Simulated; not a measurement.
# BaAgAs: computed properties

The calculation used an electronic-structure code, DFT PBE, scalar-relativistic, plane waves, PAW.

Settings: cutoff 420 eV, Γ-centred mesh 9×9×4 on the computed 6-atom cell, Gaussian smearing of 0.10 eV; no spin polarisation.

The structure is relaxed at this level of theory with its symmetry kept. Whether it is the stable form of this composition wasn't checked.

```yaml
crystal:
  lattice:
    - [4.65485, 0.00000, 0.00000]
    - [-2.32743, 4.03122, 0.00000]
    - [0.00000, 0.00000, 9.06496]
  atoms:
    - { symbol: Ba, position: [0.00000, 0.00000, 0.00000] }
    - { symbol: Ba, position: [0.00000, 0.00000, 0.50000] }
    - { symbol: Ag, position: [0.33333, 0.66667, 0.75000] }
    - { symbol: Ag, position: [0.66667, 0.33333, 0.25000] }
    - { symbol: As, position: [0.33333, 0.66667, 0.25000] }
    - { symbol: As, position: [0.66667, 0.33333, 0.75000] }
```

```json
{"Space group": "P6_3/mmc (No. 194)", "Volume per atom": "191.3 bohr³", "Formation energy from the elements' standard states (uncorrected)": "-0.815 eV/atom", "Kohn–Sham band gap": "zero, with almost no states at the Fermi level", "Density of states at the Fermi level": "0.00 states/eV per cell (so small that it hangs on the mesh: a semimetal, or crossings between mesh points)", "Bulk modulus": "43 GPa", "Its pressure derivative": "4.2", "Bader charges (e)": "Ba (2 in the cell) 1.29, Ag (2 in the cell) -0.26, As (2 in the cell) -1.03"}
```

Spin-orbit coupling is left out, which matters for the bands of heavy elements.

Cost: 9 runs of about 12 core-minutes in all, on Arm Neoverse V1 (shared hosts).